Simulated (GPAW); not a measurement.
Runs of GPAW 26.7.0 on TaN. The structure is cubic, space group Fm-3m (No. 225). Conventional cell: a = 4.423 Å, b = 4.423 Å, c = 4.423 Å, α = 90.00°, β = 90.00°, γ = 90.00°. Ta (site symmetry m-3m) is surrounded by 6 N at 2.21 Å. N (site symmetry m-3m) is surrounded by 6 Ta at 2.21 Å. The cell comes from a database or a generator and needn't be the stable form of this composition.

```csv
task,level,potentials or basis,cell,k mesh,cutoff (eV),eigensolver,optimizer,fmax,max steps,target pressure,mesh quality,gap on the mesh (eV),pressure (GPa),V0 of scaled cells (Å³/atom),B0 (GPa)
equation of state,PBE+D3,"GPAW PAW data sets (gpaw-data 1.2.1), pw",as given,8 × 8 × 8,800,-,-,-,-,-,not flagged,-,-,10.57,349
equation of state,LDA,"the program's PAW data sets (release 1.2.1) made for this functional, pw",as given,8 × 8 × 8,800,-,-,-,-,-,not flagged,-,-,(b),373
relaxation of cell and atoms,BLYP+D3(BJ),"PAW data sets generated in the run's folder for this functional, pw",relaxed to 10 GPa,10 × 10 × 10,800,davidson,FIRE,0.02 eV/Å,100,10 GPa,not flagged,none,9.9,-,-
one-shot levels on a semilocal density,PBE,"GPAW PAW data sets (gpaw-data 1.2.1), pw",as given,6 × 6 × 6,600,-,-,-,-,-,coarse,none,-6.8,-,-
equation of state,PBE+D3(BJ),"GPAW PAW data sets (gpaw-data 1.2.1), pw",as given,8 × 8 × 8,800,-,-,-,-,-,not flagged,-,-,(a),348
```

Alike in all rows: no spin polarisation; smearing fermi-dirac 0.05 eV.

Task: Estimate the missing entries.

Result: (a) 10.56; (b) 10.24.

Caveats: some runs use coarse meshes; the real-space grid changes only in steps as the cell moves (some runs); pairwise dispersion overbinds metals, which lowers pressure and volume (some runs); the cutoff is short for stress and forces, so pressures can be off by a GPa or more (some runs); one-shot exact exchange on a metal's smeared states is rough (some runs).

A k mesh can miss the band edges, and the runs leave out spin-orbit coupling on Ta.

A gap of «none» marks a metal or a gap under the smearing width.

Cost: 5 timed runs behind this (inputs of 2 atoms) needed 99 s to 21 min of wall time each (median 1.7 min), on one thread of Arm Neoverse V1 or Intel Xeon Platinum 8259CL (Skylake/Cascade Lake). For example: LDA equation of state, 99 s; PBE+D3(BJ) equation of state, 1.7 min; PBE+D3 equation of state, 1.7 min; BLYP+D3(BJ) cell relaxation, 5 min. The times give a sense of scale, and aren't a controlled comparison. The hosts were shared with other jobs, which can slow a run.
